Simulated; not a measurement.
# BaScO2F: the cell at several levels of theory

An exercise on one series of results from a longer session: the logs are not shown, and one member is left open.

Code: an electronic-structure code. PAW datasets, plane waves, zero pressure. No spin polarisation and no zero-point or thermal motion.

## The system as given

The symmetry is P4/mmm (No. 123, tetragonal); conventional cell a = 4.207 Å, c = 4.211 Å, 14.91 Å³ an atom. Ba has 4 F at 2.97 Å and 8 O at 2.98 Å; Sc has 4 O at 2.10 Å and 2 F at 2.11 Å; O has 2 Sc at 2.10 Å and 4 Ba at 2.98 Å; F has 2 Sc at 2.11 Å and 4 Ba at 2.97 Å.

Structure file:

```xyz
5
Lattice="4.2069 0.0000 0.0000 0.0000 4.2069 0.0000 0.0000 0.0000 4.2114" Properties=species:S:1:pos:R:3 pbc="T T T"
Ba    2.1035    2.1035    2.1057
Sc    0.0000    0.0000    0.0000
O     2.1035    0.0000    0.0000
O     0.0000    2.1035    0.0000
F     0.0000    0.0000    2.1057
```

Set-up of the first run:

Input file input.yaml:

```yaml
crystal:
  lattice:
    - [4.206947, 0.0, 0.0]
    - [0.0, 4.206947, 0.0]
    - [0.0, 0.0, 4.211413]
  atoms:
    - { symbol: Ba, position: [0.5, 0.5, 0.5] }
    - { symbol: Sc, position: [0.0, 0.0, 0.0] }
    - { symbol: O, position: [0.5, 0.0, 0.0] }
    - { symbol: O, position: [0.0, 0.5, 0.0] }
    - { symbol: F, position: [0.0, 0.0, 0.5] }
kpoints:
  mp_grid: { grid: [6, 6, 6] }
hamiltonian:
  xc: pbe
scf:
  occupations: { method: fermi_dirac, width: 0.02 }
relax:
  f_tol: 0.005
  cell: {}
```

Run with:

```console
dft run input.yaml --threads 4 --pin off --max-ram 5529MiB --backend cpu --events-out ev --progress --plain --runs-dir out
```

Among the steps run: PBE: cell and atoms; Relaxing with r2SCAN; Relaxation with PBEsol; Relaxation with LDA.

One of the session's tables, all rows but one given; the rest of the session is left out.

```
 level  a (Å)  c (Å)  volume (Å³/atom)
   PBE  4.192  4.196            14.748
r2SCAN  4.164  4.161            14.427
PBEsol  4.141  4.128            14.155
   LDA      ?      ?                 ?
```

Estimate the missing values for LDA.

**Answer.** a (Å): 4.098; c (Å): 4.077; volume (Å³/atom): 13.697. In the column «a (Å)» it is the lowest.

LDA gives the smallest cell and PBE the largest; they differ by 7.7 % in volume, a mean of 2.5 % in length.

Wall times with 5 atoms in the input: PBE relaxation, 7.5 s; LDA relaxation, 9.8 s; PBEsol relaxation, 10 s; r2SCAN relaxation, 13 s. They ran on 4 threads of Arm Neoverse V1. The times give a sense of scale, and aren't a controlled comparison. The hosts were shared, and the program was a development build.
